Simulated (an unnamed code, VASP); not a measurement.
# CaF2: VASP beside the unnamed code

The input INCAR:

```
  PREC = Accurate
  ENCUT = 520
  EDIFF = 1E-7
  ISMEAR = 0
  SIGMA = 0.05
  LREAL = False
  LASPH = True
  NELM = 80
  ALGO = Normal
  ISIF = 2
  LWAVE = False
  LCHARG = True
  GGA = PS
  LELF = True
  LVHAR = True
  NBANDS = 19
```

File KPOINTS:

```
Automatic mesh
0
Gamma
  8 8 8
```

Contents of POSCAR:

```
CaF2
1.0
    0.0000000000      2.9670845359      2.3143259380
    2.9670845359      0.0000000000      2.3143259380
    2.9670845359      2.9670845359      0.0000000000
Ca F
1 2
Direct
    0.0000000000      0.0000000000      0.0000000000
    0.2500000000      0.2500000000      0.2500000000
    0.7500000000      0.7500000000      0.7500000000
```

Input for the unnamed code:

```yaml
crystal:
  lattice:
    - [0.0, 2.9670845359, 2.314325938]
    - [2.9670845359, 0.0, 2.314325938]
    - [2.9670845359, 2.9670845359, 0.0]
  atoms:
    - { symbol: Ca, position: [0.0, 0.0, 0.0] }
    - { symbol: F, position: [0.25, 0.25, 0.25] }
    - { symbol: F, position: [0.75, 0.75, 0.75] }
basis:
  ecutwfc: 420
kpoints:
  mp_grid: { grid: [8, 8, 8] }
hamiltonian:
  xc: pbesol
scf:
  occupations: { method: gaussian, width: 0.05 }
output:
  forces: true
  stress: true
  eigenvalues: true
```

Alike in both runs: task single point; functional PBEsol; k mesh 8 × 8 × 8; occupations gaussian, width 0.05 eV; no spin polarisation.

```csv
,VASP,unnamed code
version,VASP 6.6.1,unnamed code
potentials or method,"VASP PAW PBE potentials, release 64 (Ca_sv, F)","scalar-relativistic, plane waves, PAW"
plane-wave cutoff (eV),520,420
valence electrons in the cell,24,24
```

|  | VASP | unnamed code | unnamed code less VASP |
| --- | --- | --- | --- |
| gap on the k mesh at the Fermi level (eV) | 4.92 | 4.94 | +0.023 |
| least direct gap on the mesh (eV) | 5.02 | 5.04 | +0.022 |
| pressure (GPa) | -0.6 | -0.8 | -0.18 |
| largest component of the traceless stress (GPa) | 21.90 | 22.05 | +0.143 |

Caveats: the PAW data sets were made with another functional, which shifts forces and pressure a little (VASP). PBEsol gaps usually lie below the measured ones, often by a third to a half. A k mesh can miss the band edges.

How long it took:

|  | VASP | unnamed code |
| --- | --- | --- |
| wall time | not given | 1.6 s |
| run on | 1 core | 1 thread |
| processor | Intel Xeon Platinum 8259CL (Skylake/Cascade Lake) | not recorded |
| launch command | `mpirun -np 1 vasp_std > vasp.out` | `dft run input.yaml --threads 1 --pin off --max-ram 1228MiB --backend cpu --events-out ev --progress --plain --runs-dir out` |

Each run was timed once on a host shared with other jobs, which can slow it. A run may also have computed things that aren't shown. The unnamed code was a development build. These times show the scale of the cost.
